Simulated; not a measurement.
Cu: an alloy series on one sublattice

Cu, P6_3/mmc, a = 2.562 Å, c = 4.212 Å. This isn't the element's structure at ambient conditions. The program: PBE, PAW, 420 eV, Γ-centred 8×12×12 mesh on 6 atoms, Gaussian smearing 0.10 eV; no spin polarisation. Au replaces Cu on a share x of its sites in ordered cells of 6 atoms, relaxed within their symmetry; both ends keep this structure. The mixing energy is per mixed site over the two ends. Neither end has its usual structure, and against the stable forms the mixing energies would lie higher.

| x | mixing energy (meV/site) | V (Å³/atom) |
| --- | --- | --- |
| 0.000 | 0.0 | 11.970 |
| 0.167 | -11.4 | 13.071 |
| 0.333 | -32.5 | 14.069 |
| 0.500 | ? | ? |
| 0.833 | -1.4 | 17.138 |
| 1.000 | 0.0 | 18.014 |

Problem. Fit the regular-solution form ΔH = Ω x(1 − x), and V = the straight line between the end volumes + b x(1 − x), to the other rows and predict the missing row.

Solution. With w = x(1 − x): x = 0.167, w = 0.1391, ΔH/w = -82, excess volume 0.092; x = 0.333, w = 0.2221, ΔH/w = -146, excess volume 0.086; x = 0.833, w = 0.1391, ΔH/w = -10, excess volume 0.133. Least squares through zero (Σ w·y / Σ w²) gives Ω = -102.2 meV and b = 0.5734 Å³. ΔH/w isn't constant, so Ω is only an average. At x = 0.500, w = 0.2500: ΔH = -25.6 meV/site and V = 15.135 Å³/atom (computed 15.170). The run gave -19.7 meV/site, so the fit is 5.9 meV/site too low, within the rms miss on the fitted rows (9.5 meV/site): the form describes this series only roughly.

The computed energies at x = 0.167 and 0.833 differ by 10.0 meV/site, though both cells hold the same order with the two species exchanged: a skew, which a form symmetric in x can't hold. Spin–orbit coupling is left out, which can shift energies with elements as heavy as these.

Cost: 6 runs of about 32 core-minutes in all, on Intel Xeon Platinum 8488C (Sapphire Rapids) (shared hosts).